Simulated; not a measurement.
Relaxation of Sn16S15O

Theory: DFT PBE, scalar-relativistic, plane waves, PAW. (420 eV cutoff, 2×2×2 k-mesh, Gaussian smearing of 0.01 eV, collinear spin)

What was changed: O on a S site (Wyckoff letter c), charge +1, atoms relaxed at the host's cell.

The starting moments were lost, and the run ended without a moment.

In a supercell of 32 atoms the defect feels its periodic images.

Command:

```bash
dft run input.yaml --threads 4 --pin off --max-ram 10240MiB --backend cpu --events-out ev --progress --plain --runs-dir out
```

Input:

```yaml
crystal:
  lattice:
    - [0.0, 0.0, 8.9131336932]
    - [0.0, 8.0445141918, -4.4565668466]
    - [-11.4474432809, 0.0, 0.0]
  atoms:
    - { symbol: Sn, position: [0.2537632306, 0.1254209641, 0.3744139735] }
    - { symbol: Sn, position: [0.7499554656, 0.1253733431, 0.3764630623] }
    - { symbol: Sn, position: [0.4993429122, 0.625638112, 0.378539949] }
    - { symbol: Sn, position: [0.9991663437, 0.6251984885, 0.3785474135] }
    - { symbol: Sn, position: [0.5134916202, 0.3816227349, 0.6173032215] }
    - { symbol: Sn, position: [0.0022083957, 0.3429665702, 0.632049012], spin: 0.25 }
    - { symbol: Sn, position: [0.782716456, 0.9068448087, 0.6325643669], spin: 0.25 }
    - { symbol: Sn, position: [0.2574294344, 0.8691104788, 0.6172502991] }
    - { symbol: Sn, position: [0.6238849819, 0.3765962429, 0.1220051427] }
    - { symbol: Sn, position: [0.1244390899, 0.3749838135, 0.1219233743] }
    - { symbol: Sn, position: [0.8748679661, 0.8757834895, 0.1219360812] }
    - { symbol: Sn, position: [0.3727056469, 0.8742010697, 0.1219548127] }
    - { symbol: Sn, position: [0.1055812213, 0.1261259489, 0.8615825519], spin: 0.25 }
    - { symbol: Sn, position: [0.6229566796, 0.1252687365, 0.8782082531] }
    - { symbol: Sn, position: [0.3747151752, 0.6225626302, 0.8741447171] }
    - { symbol: Sn, position: [0.8776382941, 0.6280587105, 0.8741386375] }
    - { symbol: O, position: [0.0281311658, 0.1282893632, 0.6823373957], spin: 0.25 }
    - { symbol: S, position: [0.5788482984, 0.1253960688, 0.6495929] }
    - { symbol: S, position: [0.323618297, 0.6205845949, 0.6476486779] }
    - { symbol: S, position: [0.828263789, 0.6300492451, 0.6476636276] }
    - { symbol: S, position: [0.6763301005, 0.3744993088, 0.3496317777] }
    - { symbol: S, position: [0.179225718, 0.374405911, 0.34985365] }
    - { symbol: S, position: [0.9302423104, 0.8764048081, 0.3498847312] }
    - { symbol: S, position: [0.4271536314, 0.8762844739, 0.3496025347] }
    - { symbol: S, position: [0.4384744232, 0.3703832456, 0.8414063884] }
    - { symbol: S, position: [0.9465954955, 0.3762863843, 0.8533777778] }
    - { symbol: S, position: [0.6955327288, 0.8743044959, 0.85341028] }
    - { symbol: S, position: [0.1935174701, 0.8802404214, 0.8413664288] }
    - { symbol: S, position: [0.302827572, 0.1253848728, 0.1492957541] }
    - { symbol: S, position: [0.8020508822, 0.1253778246, 0.1493604592] }
    - { symbol: S, position: [0.552376915, 0.6259811203, 0.150760288] }
    - { symbol: S, position: [0.0518123511, 0.6248239721, 0.1507347943] }
  host:
    lattice:
      - [11.4474432809, 0.0, 0.0]
      - [0.0, 4.0222570959, 0.0]
      - [0.0, 0.0, 4.4565668466]
    atoms:
      - { symbol: Sn, position: [0.6215252388, 0.25, 0.3694951673] }
      - { symbol: Sn, position: [0.3784747612, 0.75, 0.6305048327] }
      - { symbol: Sn, position: [0.8784747612, 0.75, 0.8694951673] }
      - { symbol: Sn, position: [0.1215252388, 0.25, 0.1305048327] }
      - { symbol: S, position: [0.349852691, 0.25, 0.0226094849] }
      - { symbol: S, position: [0.650147309, 0.75, 0.9773905151] }
      - { symbol: S, position: [0.150147309, 0.75, 0.5226094849] }
      - { symbol: S, position: [0.849852691, 0.25, 0.4773905151] }
total_charge: 1
basis:
  ecutwfc: 420
  xc_grid: 2
kpoints:
  mp_grid: { grid: [2, 2, 2], shift: [0.0, 0.0, 0.0] }
hamiltonian:
  xc: pbe
scf:
  occupations: { method: gaussian, width: 0.01 }
output:
  forces: true
  stress: false
  eigenvalues: true
  populations: true
  charged_corrections:
    defect_position: [0.07380474, 0.125, 0.65014731]
    epsilon: [[25.5208, 0.0, 0.0], [0.0, 37.3678, 0.0], [0.0, 0.0, 26.6781]]
  write_density: true
  write_potential: true
  elf: true
  volumetric_format: npy
magnetization:
  spin_polarized: true
relax:
  adjacent_minimum: "off"
  f_tol: 0.025
  max_steps: 45
```

F is the free energy.

Steps:

```
step F − F(1) (eV) largest force component (eV/Å)
   1         0.0000                           0.298
   2         0.0436                           0.296
   3        -0.0093                           0.307
   4        -0.0203                           0.117
   5        -0.0320                           0.015
   6        -0.0320                           0.015
```

Relaxed structure:

```xyz
32
Lattice="0.0000 0.0000 8.9131 0.0000 8.0445 -4.4566 -11.4474 0.0000 0.0000" Properties=species:S:1:pos:R:3 pbc="T T T"
Sn   -4.2698    1.0092    1.7208
Sn   -4.3045    1.0097    6.1561
Sn   -4.3204    5.0381    1.6923
Sn   -4.3201    5.0246    6.1481
Sn   -7.0703    3.0720    2.8603
Sn   -7.2174    2.7756   -1.5546
Sn   -7.2169    7.2887    2.9026
Sn   -7.0692    6.9903   -1.5951
Sn   -1.4025    3.0361    3.9020
Sn   -1.3976    3.0102   -0.5314
Sn   -1.3973    7.0526    3.9258
Sn   -1.4038    7.0271   -0.5537
Sn   -9.8659    1.0091    0.3745
Sn  -10.0716    1.0088    4.9793
Sn   -9.9945    5.0165    0.5387
Sn   -9.9934    5.0463    4.9938
O    -7.8264    1.0098   -0.3499
S    -7.4465    1.0090    4.5772
S    -7.4044    5.0020    0.1091
S    -7.4035    5.0599    4.5650
S    -4.0239    3.0086    4.3756
S    -4.0222    3.0132   -0.0514
S    -4.0222    7.0496    4.4050
S    -4.0250    7.0545   -0.0801
S    -9.6398    2.9807    2.2231
S    -9.7923    3.0284    6.7499
S    -9.7920    7.0345    2.2943
S    -9.6383    7.0815   -2.2347
S    -1.6957    1.0092    2.1445
S    -1.6916    1.0091    6.6194
S    -1.7040    5.0522    2.1500
S    -1.7040    5.0113   -2.3063
```

The run converged. It took 5.2 min on 4 threads of Oxide Virtual Turin-like Processor (Zen 5) (shared host), peak memory 4.3 GiB.